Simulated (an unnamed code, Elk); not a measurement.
**EuO: near-edge spectrum at the O K edge**

```yaml
crystal:
  lattice:
    - [0.00000, 2.57195, 2.57195]
    - [2.57195, 0.00000, 2.57195]
    - [2.57195, 2.57195, 0.00000]
  atoms:
    - { symbol: Eu, position: [0.00000, 0.00000, 0.00000] }
    - { symbol: O, position: [0.50000, 0.50000, 0.50000] }
```

Atoms are numbered in the order listed.

The geometry is COD entry 9008633, unchecked; take it as a test cell.

Where the f shell is localised, expect the real compound to differ from this run without U.

Runs of this kind can end on a higher state of the open shell or of the magnetic order, so this needn't be the ground state of the method.

No spin–orbit coupling, which matters for the heavy atoms here.

All numbers below come from DFT, PBE, all-electron APW+lo, Dirac cores, scalar-relativistic bands in Elk 11.2.3 with local patches.

Numerical set-up: a Γ-centred 10×10×10 k mesh, Fermi–Dirac smearing of 0.272 eV, R·Kmax = 8 on the mean sphere radius, lmax = 10, spin-polarised from start moments Eu1 up, ending with a cell moment of 6.87 μB; the unnamed code's LAPW agrees with Elk's plain run of this crystal in finding no gap and within 0.2 μB a magnetic atom in the moment (where the two part, Elk's levels and gaps are left out).

The O 1s shell is put among the bands by a local orbital, and Im ε is summed over dipole transitions between independent particles: no core hole and no many-body shifts, Lorentzian width 0.27 eV, then smoothed by a Gaussian of σ = 0.45 eV. The mean is that of the xx, yy and zz components. Energies count from the threshold (the core level to the lowest empty state), 507 eV on the Kohn–Sham scale; measured edges lie higher. Heights depend on the basis, and the smearing of the occupations adds weight just under the threshold. Peak positions grow less certain, by 1 to 2 eV, past some 12 eV over an onset, and fine ripples come from the finite k mesh.

(1) Where do the distinct peaks (prominence of 5 units or more within the range shown) of the orientation-averaged spectrum lie (height, with the largest as 100)?

(2) Tabulate the spectrum, scaled to 100 at the maximum of the mean.

## Answers

(1) 2.7 eV (93), 6.8 eV (100), 13.5 eV (34).

(2) 
```tsv
E − threshold (eV)	mean
-1.4	4
-0.5	9
0.5	27
1.4	65
2.4	91
3.3	89
4.3	88
5.2	81
6.2	92
7.2	99
8.1	85
9.1	59
10.0	47
11.0	33
11.9	28
12.9	32
13.8	33
14.8	22
15.7	16
16.7	21
17.6	31
```

Wall-clock with 2 atoms in the input: unnamed code, 1.7 min, on one thread (processor not recorded). Time covers all that its run computed. The unnamed code was a development build.
